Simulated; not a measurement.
# InCuO2: a single-point run

The task is a single-point run on InCuO2. The structure is shown as the input types it.

Method: density functional or hybrid calculation with the settings of its input, plane waves (as first typed).

1 further run of the same task is left out (for a known fault of the program).

## (1) The starting structure

It takes space group R-3m (No. 166, trigonal). Conventional cell: a = 3.308 Å, b = 3.308 Å, c = 17.316 Å, α = 90.00°, β = 90.00°, γ = 120.00°. In (site symmetry -3m) is surrounded by 6 O at 2.18 Å. Around Cu (site symmetry -3m) lie 2 O at 1.83 Å. Around O (site symmetry 3m) lie 1 Cu at 1.83 Å and 3 In at 2.18 Å.

As a file:

```
In Cu O
1.0
     1.65380    0.95482    5.77193
    -1.65380    0.95482    5.77193
     0.00000   -1.90965    5.77193
In Cu O
1 1 2
Direct
  0.50000 0.50000 0.50000
  0.00000 0.00000 0.00000
  0.10562 0.10562 0.10562
  0.89438 0.89438 0.89438
```

## (2) The run

The input, input.yaml:

```yaml
crystal:
  lattice:
    - [1.6538033717, 0.9548238219, 5.7719327871]
    - [-1.6538033717, 0.9548238219, 5.7719327871]
    - [0.0, -1.9096476437, 5.7719327871]
  atoms:
    - { symbol: In, position: [0.5, 0.5, 0.5] }
    - { symbol: Cu, position: [0.0, 0.0, 0.0] }
    - { symbol: O, position: [0.1056175338, 0.1056175338, 0.1056175338] }
    - { symbol: O, position: [0.8943824662, 0.8943824662, 0.8943824662] }
kpoints:
  mp_grid: { grid: [6, 6, 6] }
hamiltonian:
  xc: pbesol
scf:
  occupations: { method: fixed }
  n_extra_bands: 5
  max_iter: 89
output:
  forces: true
  stress: true
  eigenvalues: true
basis:
  ecutwfc: 80
```

Launch:

```console
$ dft run input.yaml --threads 4 --pin off --max-ram 3686MiB --backend cpu --events-out ev --progress --plain --runs-dir out
```

**Question.** How will this run end, and is anything wrong with its input?

The run converged and reported no error, with warnings (band overlap at count, cutoff below recommended, metallic iterate). It gives a pressure of -221 GPa and a largest force of 4.0 eV/Å, which is large.

Look at the input: basis.ecutwfc is 80. The basis cutoff is far too low: the plane waves can't represent the orbitals near the cores. The potentials' recommended cutoff is 420 eV.

To check: delete basis.ecutwfc (the default then holds).

Of two timed runs behind this (inputs of 4 atoms), the shorter took 0.45 s of wall time and the longer 0.66 s, on 4 threads (processor not recorded). Among them: PBEsol single point, 0.66 s. The program was a development build.
